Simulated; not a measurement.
# Ti3Sn (Fm-3m): notebook

Runs on Ti3Sn. Level: PBEsol. Tasks: single point.

All numbers are computed with an electronic-structure code; they aren't measurements. Logs are shortened: lines on timing, memory, paths and dates and some standing lists are left out, and cuts for length are marked.

## 1. The crystal as given

It takes space group Fm-3m (No. 225, cubic). The conventional cell has a = 6.610 Å, b = 6.610 Å, c = 6.610 Å, α = 90.00°, β = 90.00°, γ = 90.00°. Sn (site symmetry m-3m) is surrounded by 8 Ti at 2.86 Å. Ti (site symmetry m-3m) is surrounded by 8 Ti at 2.86 Å. Around Ti (site symmetry -43m) lie 4 Sn at 2.86 Å and 4 Ti at 2.86 Å.

Measurements of this composition are mostly on another form, of space group No. 194.

## 2. Single point, PBEsol, 16.97 Å³/atom (volume scaled by 0.94)

File input.yaml:

```yaml
crystal:
  lattice:
    - [0.0, 3.2377280065, 3.2377280065]
    - [3.2377280065, 0.0, 3.2377280065]
    - [3.2377280065, 3.2377280065, 0.0]
  atoms:
    - { symbol: Sn, position: [0.5, 0.5, 0.5] }
    - { symbol: Ti, position: [0.0, 0.0, 0.0] }
    - { symbol: Ti, position: [0.25, 0.25, 0.25] }
    - { symbol: Ti, position: [0.75, 0.75, 0.75] }
kpoints:
  mp_grid: { grid: [7, 7, 7] }
scf:
  occupations: { method: fermi_dirac, width: 0.05 }
hamiltonian:
  xc: pbesol
  pseudopotentials: { kind: all_electron, lapw: { basis_error: 0.001 } }
output:
  forces: true
  stress: true
  eigenvalues: true
```

Potentials or basis: all-electron LAPW, scalar-relativistic.

Launch:

```console
$ dft run input.yaml --threads 2 --pin off --max-ram 8192MiB --backend cpu --events-out ev --progress --plain --runs-dir out
```

Output:

```text
Warning: RAYON_NUM_THREADS=2 ignored (pool sized by the plan → 2); use --threads N
LAPW: plane waves up to 7.985 Å⁻¹, error target 1.0e-3 eV per atom; small_component_spin mean_spin; Ti in spheres of 1.372 Å, 12 of its electrons in bands, Dirac shells []; Sn in spheres of 1.432 Å, 22 of its electrons in bands, Dirac shells [] (how accurate: hamiltonian.pseudopotentials.lapw.basis_error, Limitations)
Engine: dft, x86_64-unknown-linux-gnu
Pseudopotentials: kind: all_electron
Pseudopotential: Sn, LAPW, valence charge 22, lapw/all_electron/scalar/gaussian/Sn, Koelling and Harmon's equation, gaussian nucleus
Pseudopotential: Ti, LAPW, valence charge 12, lapw/all_electron/scalar/gaussian/Ti, Koelling and Harmon's equation, gaussian nucleus
Functional definition: PBEsol
  exchange = pbesol_x
  correlation = pbesol_c
Crystal: 4 atoms, lattice volume = 67.881 Å³
Basis set: ecut = 242.94024417342976 eV, 561 PW (Γ), exchange–correlation at level 2
Bands: 35, of which v1, the nominal top of the filled ones, is band 29 counted from 1 (28 counted from 0)
Symmetry: 48 space group operations
Space group: Fm-3m (ITA 225), of the structure as read, at distance tolerance 4.1e-5 Å
k-points: 20 of 343
Non-local potential: Sn, projectors of the file, none
Non-local potential: Ti, projectors of the file, none
Initial density: superposition of atomic densities (chi_scale 0.1, normalization cell, long waves kept (reshape's long-wave potential 0.00 eV rms))
Initial wavefunctions: plane waves of lowest kinetic energy (no species holds an atomic orbital)
Functional: x = pbesol(κ = 0.804, μ = 0.12345679012345678), c = pbesol(β = 0.046)
iter 1 solved again at ethr=1.20e-3 eV; its pass at ethr=1.00e-1 eV (dr2=6.95e-1 eV) is discarded
SCF iter   1: F=—  HF=-237639.198011 eV  |F-HF|=—  |Δ(HF+E_count)|=         —  Δρ=2.47e-2  dr2=6.96e-1  ethr=1.20e-3  ⟨swp⟩=2.0  Hψ=4781  notcnv=0
preconditioner: auto → Kerker (q_TF=auto, 2.658 Å⁻¹)  [metal: Δε(μ)=0.019 eV  Ē_g=10.554 eV  σ=0.050 eV  W_gap=0.09  n_scr=14 (ndim 8)  ℏωp=23.0 eV  f_vac=0.000  D(μ)=8.43/eV (n_scr^D=112)]
SCF iter   2: F=—  HF=-237639.111116 eV  |F-HF|=—  |Δ(HF+E_count)|=   8.69e-2  Δρ=3.24e-2  dr2=1.51e0  ethr=1.20e-3  ⟨swp⟩=3.0  Hψ=2447  notcnv=0  recentre
SCF iter   3: F=—  HF=-237638.850633 eV  |F-HF|=—  |Δ(HF+E_count)|=   2.60e-1  Δρ=2.11e-2  dr2=6.61e-1  ethr=1.20e-3  ⟨swp⟩=3.0  Hψ=2394  notcnv=0
iter 4 solved again at ethr=7.02e-5 eV; its pass at ethr=1.14e-3 eV (dr2=4.07e-2 eV) is discarded
SCF iter   4: F=—  HF=-237638.672239 eV  |F-HF|=—  |Δ(HF+E_count)|=   1.78e-1  Δρ=6.47e-3  dr2=4.07e-2  ethr=7.02e-5  ⟨swp⟩=2.0  Hψ=3719  notcnv=0
SCF iter   5: F=—  HF=-237638.658993 eV  |F-HF|=—  |Δ(HF+E_count)|=         —  Δρ=3.35e-3  dr2=1.60e-2  ethr=7.01e-5  ⟨swp⟩=2.0  Hψ=2179  notcnv=0
the basis was enlarged: its passes take 602.7 KiB over the memory plan, 2 of 2 planned eigensolver slots
SCF iter   6: F=—  HF=-237638.656320 eV  |F-HF|=—  |Δ(HF+E_count)|=   2.67e-3  Δρ=1.42e-3  dr2=2.35e-3  ethr=2.75e-5  ⟨swp⟩=2.0  Hψ=2179  notcnv=0
SCF iter   7: F=—  HF=-237638.656351 eV  |F-HF|=—  |Δ(HF+E_count)|=   3.10e-5  Δρ=4.92e-4  dr2=2.56e-4  ethr=4.05e-6  ⟨swp⟩=2.0  Hψ=2179  notcnv=0
SCF iter   8: F=—  HF=-237638.656252 eV  |F-HF|=—  |Δ(HF+E_count)|=   9.92e-5  Δρ=1.69e-4  dr2=3.55e-5  ethr=4.41e-7  ⟨swp⟩=2.8  Hψ=2216  notcnv=0
SCF iter   9: F=—  HF=-237638.656246 eV  |F-HF|=—  |Δ(HF+E_count)|=   5.57e-6  Δρ=9.68e-5  dr2=1.36e-5  ethr=6.13e-8  ⟨swp⟩=2.0  Hψ=2179  notcnv=0
SCF iter  10: F=—  HF=-237638.656242 eV  |F-HF|=—  |Δ(HF+E_count)|=   3.87e-6  Δρ=1.64e-5  dr2=3.63e-7  ethr=2.35e-8  ⟨swp⟩=2.4  Hψ=2192  notcnv=0
SCF iter  11: F=-237638.656242 eV  HF=-237638.656242 eV  |F-HF|=2.29e-8  |Δ(HF+E_count)|=   5.86e-8  Δρ=3.82e-6  dr2=1.59e-8  ethr=6.26e-10  ⟨swp⟩=2.0  Hψ=2179  notcnv=0
SCF 1 converged in 11 iterations: F = -237638.656242 eV  dr2 = 1.59e-8
SCF converged after 11 iterations
Free energy (F): -237638.656242 eV
Harris-Foulkes:  -237638.656242 eV  (|F-HF|=2.29e-8)
Internal energy: -237638.581861 eV  (E = F + TS)
E sigma→0 (E₀):  -237638.619052 eV
Entropy (-TS):   -0.074381 eV (-18.595 meV/atom)
Fermi energy:    16.299725 eV
--- Per-component energies (eV) ---
  E_band       = -993.575578
  E_kinetic    = 246979.384596
  E_xc         = -7792.621173
  E_electrostatic = -476825.345284  (all electrons and nuclei)
  E_smearing   = -0.074381  (= −TS)
  E_closure    = 0.000000  (closes the sum)
  E_atoms      = -237611.862813  (free atoms, spherical and without spin; not in F)
  Σ components = -237638.656242   (vs F -237638.656242, Δ=0.00e0)
  Basis errors (estimates in eV, not in F): energy 1.8e-4 per atom: plane waves 1.5e-4 (7.7e-5 summed), levels above the bands 9.7e-24, relativity 7.0e-9, radial functions 3.5e-5, core shells 1.2e-7; eigenvalues (radial functions only) 7.9e-7; not estimated: angular momenta, meshes, grids; target (lapw.basis_error) 1.0e-3; muffin-tin radii Ti 1.372 Å, Sn 1.432 Å
--- Forces (eV/Å), atoms counted from 1 ---
  atom   1  Sn     0.00000000    -0.00000000    -0.00000000
  atom   2  Ti    -0.00000000     0.00000000    -0.00000000
  atom   3  Ti    -0.00000000     0.00000000    -0.00000000
  atom   4  Ti    -0.00000000     0.00000000    -0.00000000
  max |Σ_I F_I| component: 8.33e-17 eV/Å
--- Stress (GPa, compression-positive) ---
        2.066975       0.000000      -0.000000
        0.000000       2.066975       0.000000
       -0.000000       0.000000       2.066975
  P = ⅓ Tr σ = 2.0670 GPa (20.670 kbar)
--- Band table (eV; the first three rows and the last of 20) ---
  k-point 0: bands = ["-112.4053", "-68.2426", "-68.2426", "-68.2426", "-40.0319", "-39.9758", "-39.6100", "-16.4646", "-16.4646", "-16.4646", "-16.4333", "-16.4333", "-16.4333", "-15.9668", "-15.9668", "-15.9668", "-4.6346", "-4.6346", "-4.6346", "-4.5936", "-4.5936", "6.7396", "13.7408", "13.7408", "13.7408", "14.6176", "14.6176", "16.2632", "16.2632", "16.2632", "18.5672", "18.5672", "18.5672", "18.7455", "19.1902"]
  k-point 1: bands = ["-112.4053", "-68.2426", "-68.2426", "-68.2426", "-40.0275", "-39.9776", "-39.6127", "-16.4981", "-16.4790", "-16.4790", "-16.4233", "-16.4233", "-16.3934", "-15.9750", "-15.9624", "-15.9624", "-4.6372", "-4.6349", "-4.6349", "-4.5924", "-4.5924", "6.9467", "13.3086", "13.6566", "13.6566", "14.8861", "14.8861", "16.0969", "16.2016", "16.2016", "18.0492", "18.2788", "18.2788", "19.1348", "19.1348"]
  k-point 2: bands = ["-112.4053", "-68.2427", "-68.2426", "-68.2426", "-40.0162", "-39.9826", "-39.6191", "-16.5094", "-16.4998", "-16.4998", "-16.4124", "-16.4124", "-16.3771", "-15.9839", "-15.9525", "-15.9525", "-4.6430", "-4.6355", "-4.6355", "-4.5896", "-4.5896", "7.4973", "12.3661", "13.5801", "13.5801", "15.4083", "15.4083", "15.7473", "16.1031", "16.1031", "17.4898", "17.7483", "17.7483", "19.0595", "19.0595"]
  k-point 19: bands = ["-112.4053", "-68.2427", "-68.2427", "-68.2426", "-39.9944", "-39.9933", "-39.6305", "-16.6044", "-16.5240", "-16.4742", "-16.4595", "-16.3424", "-16.3307", "-15.9815", "-15.9596", "-15.9272", "-4.6466", "-4.6433", "-4.6362", "-4.5907", "-4.5854", "8.4979", "12.3367", "12.5007", "13.6828", "14.7499", "15.7258", "15.7928", "16.3172", "16.8091", "16.8113", "16.9729", "17.7770", "18.3875", "18.5470"]
```

It took 13 s on 2 threads of Intel Xeon Platinum 8175M at 2.50GHz (Skylake/Cascade Lake), shared host; peak memory 0.43 GiB.

Results:

```yaml
Free_energy: -237638.6562 eV
Pressure: 2.1 GPa
Band_gap_on_the_k_mesh: none (metal or under the smearing width)
```

## 3. Single point, PBEsol, 17.33 Å³/atom (volume scaled by 0.96)

input.yaml, as its differences from that of step 2:

```diff
@@ -2,5 +2,5 @@
   lattice:
-    - [0.0, 3.2377280065, 3.2377280065]
-    - [3.2377280065, 0.0, 3.2377280065]
-    - [3.2377280065, 3.2377280065, 0.0]
+    - [0.0, 3.2605296592, 3.2605296592]
+    - [3.2605296592, 0.0, 3.2605296592]
+    - [3.2605296592, 3.2605296592, 0.0]
   atoms:
```

Potentials or basis: all-electron LAPW, scalar-relativistic.

Launch:

```console
$ dft run input.yaml --threads 2 --pin off --max-ram 8192MiB --backend cpu --events-out ev --progress --plain --runs-dir out
```

Run time: 14 s. Hardware: 2 threads of Intel Xeon Platinum 8175M at 2.50GHz (Skylake/Cascade Lake), shared host; peak memory 0.44 GiB.

It converged, with:

```
Free energy            : -237638.6625 eV
Pressure               : -0.6 GPa
Band gap on the k mesh : none (metal or under the smearing width)
```

## 4. Single point, PBEsol, 17.69 Å³/atom (volume scaled by 0.98)

input.yaml, as its differences from that of step 3:

```diff
@@ -2,5 +2,5 @@
   lattice:
-    - [0.0, 3.2605296592, 3.2605296592]
-    - [3.2605296592, 0.0, 3.2605296592]
-    - [3.2605296592, 3.2605296592, 0.0]
+    - [0.0, 3.2830167813, 3.2830167813]
+    - [3.2830167813, 0.0, 3.2830167813]
+    - [3.2830167813, 3.2830167813, 0.0]
   atoms:
```

Launch:

```console
$ dft run input.yaml --threads 2 --pin off --max-ram 8192MiB --backend cpu --events-out ev --progress --plain --runs-dir out
```

It took 14 s on 2 threads of Intel Xeon Platinum 8175M at 2.50GHz (Skylake/Cascade Lake), shared host; peak memory 0.44 GiB.

Results (log left out):

- Free energy: -237638.6457 eV
- Pressure: -3.1 GPa
- Band gap on the k mesh: none (metal or under the smearing width)

## 5. Single point, PBEsol, 18.05 Å³/atom

input.yaml, as its differences from that of step 4:

```diff
@@ -2,5 +2,5 @@
   lattice:
-    - [0.0, 3.2830167813, 3.2830167813]
-    - [3.2830167813, 0.0, 3.2830167813]
-    - [3.2830167813, 3.2830167813, 0.0]
+    - [0.0, 3.3052, 3.3052]
+    - [3.3052, 0.0, 3.3052]
+    - [3.3052, 3.3052, 0.0]
   atoms:
```

Launch:

```console
$ dft run input.yaml --threads 2 --pin off --max-ram 8192MiB --backend cpu --events-out ev --progress --plain --runs-dir out
```

Run time: 14 s. Hardware: 2 threads of Intel Xeon Platinum 8175M at 2.50GHz (Skylake/Cascade Lake), shared host; peak memory 0.43 GiB.

Results (log left out):

```yaml
Free_energy: -237638.6082 eV
Pressure: -5.2 GPa
Band_gap_on_the_k_mesh: none (metal or under the smearing width)
```

## 6. Single point, PBEsol, 18.41 Å³/atom (volume scaled by 1.02)

input.yaml, as its differences from that of step 5:

```diff
@@ -2,5 +2,5 @@
   lattice:
-    - [0.0, 3.3052, 3.3052]
-    - [3.3052, 0.0, 3.3052]
-    - [3.3052, 3.3052, 0.0]
+    - [0.0, 3.3270893796, 3.3270893796]
+    - [3.3270893796, 0.0, 3.3270893796]
+    - [3.3270893796, 3.3270893796, 0.0]
   atoms:
```

Potentials or basis: all-electron LAPW, scalar-relativistic.

Launch:

```console
$ dft run input.yaml --threads 2 --pin off --max-ram 8192MiB --backend cpu --events-out ev --progress --plain --runs-dir out
```

Run time: 14 s. Hardware: 2 threads of Intel Xeon Platinum 8175M at 2.50GHz (Skylake/Cascade Lake), shared host; peak memory 0.43 GiB.

Results (log left out):

```
Free energy            : -237638.5521 eV
Pressure               : -7.2 GPa
Band gap on the k mesh : none (metal or under the smearing width)
```

## 7. Single point, PBEsol, 18.78 Å³/atom (volume scaled by 1.04)

input.yaml, as its differences from that of step 6:

```diff
@@ -2,5 +2,5 @@
   lattice:
-    - [0.0, 3.3270893796, 3.3270893796]
-    - [3.3270893796, 0.0, 3.3270893796]
-    - [3.3270893796, 3.3270893796, 0.0]
+    - [0.0, 3.3486944615, 3.3486944615]
+    - [3.3486944615, 0.0, 3.3486944615]
+    - [3.3486944615, 3.3486944615, 0.0]
   atoms:
```

Launch:

```console
$ dft run input.yaml --threads 2 --pin off --max-ram 8192MiB --backend cpu --events-out ev --progress --plain --runs-dir out
```

It took 14 s on 2 threads of Intel Xeon Platinum 8175M at 2.50GHz (Skylake/Cascade Lake), shared host; peak memory 0.42 GiB.

The run converged. Its results:

```
Free energy            : -237638.4792 eV
Pressure               : -8.9 GPa
Band gap on the k mesh : none (metal or under the smearing width)
```

## 8. Single point, PBEsol, 19.14 Å³/atom (volume scaled by 1.06)

input.yaml, as its differences from that of step 7:

```diff
@@ -2,5 +2,5 @@
   lattice:
-    - [0.0, 3.3486944615, 3.3486944615]
-    - [3.3486944615, 0.0, 3.3486944615]
-    - [3.3486944615, 3.3486944615, 0.0]
+    - [0.0, 3.3700243007, 3.3700243007]
+    - [3.3700243007, 0.0, 3.3700243007]
+    - [3.3700243007, 3.3700243007, 0.0]
   atoms:
```

Launch:

```console
$ dft run input.yaml --threads 2 --pin off --max-ram 8192MiB --backend cpu --events-out ev --progress --plain --runs-dir out
```

Wall time 13 s (2 threads of Intel Xeon Platinum 8175M at 2.50GHz (Skylake/Cascade Lake), shared host); peak memory 0.43 GiB.

It converged, with:

```yaml
Free_energy: -237638.3914 eV
Pressure: -10.5 GPa
Band_gap_on_the_k_mesh: none (metal or under the smearing width)
```

## 9. The reference run

An earlier run on the cell as given: functional PBEsol; potentials or basis all-electron LAPW, scalar-relativistic; cutoff 232 eV (chosen from the basis error); basis error allowed 0.001 eV/atom; k mesh 7 × 7 × 7; occupations fermi-dirac, width 0.05 eV; no spin polarisation.

* Pressure: -5.2 GPa
* Band gap on the k mesh: none (metal or under the smearing width)
* Loewdin charges: Sn -0.67; Ti +0.17, +0.42 e
